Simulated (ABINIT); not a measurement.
A calculation with ABINIT 10.8.3 (patched build) of TlIO3 (ASE script, Cartesian positions):

The input run.py:

```python
import json, os
import numpy as np
from ase.units import GPa
from ase.calculators.abinit import Abinit, AbinitProfile
from ase.io import read

atoms = read('TlIO3.xyz')

profile = AbinitProfile(command='abinit', pp_paths=[os.path.abspath('pseudos')])
params = dict(
    pps='pawxml', xc='PBE',
    ecut=625.8619,
    pawecutdg=1224.5124,
    pawovlp=30,
    kptopt=1,
    ngkpt=[6, 6, 6],
    nshiftk=1,
    shiftk=[0.0, 0.0, 0.0],
    ixc=11,
    nband=23,
    occopt=3,
    tsmear=0.05,
    nstep=100,
    tolvrs=1e-09,
    prtwf=0,
    prtden=0,
)

atoms.calc = Abinit(profile=profile, directory='run', **params)
energy = atoms.get_potential_energy()
forces = atoms.get_forces()
stress = atoms.get_stress()
print(f'energy {energy:.6f} eV')
print('forces (eV/A)')
print(np.round(forces, 5))
print('stress (GPa, Voigt, tension positive)', np.round(stress / GPa, 4))
json.dump(dict(energy=energy, forces=forces.tolist(), stress=stress.tolist(), cell=atoms.cell.tolist(), frac=atoms.get_scaled_positions(wrap=False).tolist()), open('results.json', 'w'))
```

File TlIO3.xyz:

```xyz
5
Lattice="3.1507925805 1.8191109445 2.6554335853 -3.1507925805 1.8191109445 2.6554335853 0.0000000000 -3.6382218890 2.6554335853" Properties=species:S:1:pos:R:3 pbc="T T T"
Tl     0.0000000000      0.0000000000      0.0697119030
I      0.0000000000      0.0000000000      3.9980260903
O      0.0000000000     -1.6058767970      4.8516944545
O     -1.3907301016      0.8029383985      4.8516944545
O      1.3907301016      0.8029383985      4.8516944545
```

Potentials or basis: JTH PAW PBE v2.0.

Launch:

```sh
$ python run.py
```

The cell comes from a database or a generator and needn't be the stable form of this composition.

Task: Write the same calculation in another form: native input, structure from a POSCAR.

Result: As run:

File run.abi:

```
# Pseudopotentials
pp_dirpath "./"
pseudos "Tl.GGA_PBE-JTH.xml, I.GGA_PBE-JTH.xml, O.GGA_PBE-JTH.xml"

# Structure
structure "poscar:POSCAR"
natom 5

# Plane-wave basis
ecut 625.861884 eV
pawecutdg 45.0
pawovlp 30

# k points
kptopt 1
ngkpt 6 6 6
nshiftk 1
shiftk 0.0 0.0 0.0

# Exchange and correlation
ixc 11

# Bands and occupations
nband 23
occopt 3
tsmear 0.05 eV

# SCF cycle
nstep 100
tolvrs 1.0e-9

# Output
iomode 3
prtwf 0
prteig 0
prtebands 0
enunit 2
prtvol 2
prtden 1
prtvha 1
prtvclmb 1
prtpot 1
```

Contents of POSCAR:

```
TlIO3
1.0
    3.1507925805      1.8191109445      2.6554335853
   -3.1507925805      1.8191109445      2.6554335853
    0.0000000000     -3.6382218890      2.6554335853
Tl I O
1 1 3
Direct
    0.0087508500      0.0087508500      0.0087508500  Tl
    0.5018673300      0.5018673300      0.5018673300  I
    0.4618970900      0.4618970900      0.9032876500  O
    0.4618970900      0.9032876500      0.4618970900  O
    0.9032876500      0.4618970900      0.4618970900  O
```

Potentials or basis: JTH PAW PBE v2.0.

Command:

```sh
$ abinit run.abi > log 2>&1
```

Both were run:

|  | ASE script, Cartesian positions | native input, structure from a POSCAR |
| --- | --- | --- |
| Pressure | 9.9 GPa | 9.9 GPa |
| Largest force | 3.142 eV/Å | 3.142 eV/Å |
| Band gap on the k mesh | 2.71 eV, direct | 2.71 eV, direct |

Keys that steer only the numerical path or the files written may differ.

Caveat: spin-orbit coupling is left out, which as a rule narrows the gap of such compounds by several tenths of an eV; forces of over 1 eV/Å show positions far from the minimum, so gaps and moduli don't describe the material at rest; the atomic spheres overlap.

Time and hardware: of two timed runs behind this (PBE single point; inputs of 5 atoms), the shorter needed 2.5 min of wall time and the longer 2.9 min, on one thread of Intel Xeon at 2.7 GHz. The hosts were shared with other jobs.
